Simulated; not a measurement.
Calculated coordination and ²H quadrupole coupling for Cs3H5Pt

Cell: a computed structure from the Materials Project (it need not be an observed phase), taken as it stands.

Space group P4/mbm (No. 127); a = 8.1638, c = 6.2468 Å.

```csv
site,Wyckoff,site symmetry,x,y,z
Cs1,2a,4/m..,0.5000,0.5000,0.0000
Cs3,4h,m.2m,0.1845,0.6845,0.5000
H7,2b,4/m..,0.5000,0.5000,0.5000
H9,8k,..m,0.6021,0.1021,0.8150
Pt,2d,m.mm,0.5000,0.0000,0.0000
```

One atom of each set is listed.

Computed with an electronic-structure code: DFT, PBEsol, plane waves and PAW, scalar-relativistic, 420 eV cutoff, Γ-centred 4×4×6 k-points, Fermi–Dirac smearing 0.05 eV.

Q(²H) = 2.858 mb.

**Question.** Order the H environments from the weakest to the strongest quadrupole coupling.
A. H9: 1 Pt at 1.65 Å; also 3 Cs at 3.13–3.15 Å
B. H7: 6 Cs at 2.98–3.12 Å

**Answer.** B (0.002 MHz, η = 0.00), A (0.088 MHz, η = 0.04).

An axis of threefold or higher order runs through H7, so V_zz lies along it and η is zero. At H9 V_zz points along its bond to Pt (within 1°).

Without spin–orbit coupling the gradients at and beside Pt can be off by some per cent, at some sites by more.

The run behind this (18 atoms in its input) needed 76 s on one thread of Arm Neoverse V2. The command was `dft run input.yaml --threads 1 --pin off --max-ram 2560MiB --backend cpu --events-out ev --progress --plain --runs-dir out`. The host was shared with other jobs. The program was a development build.
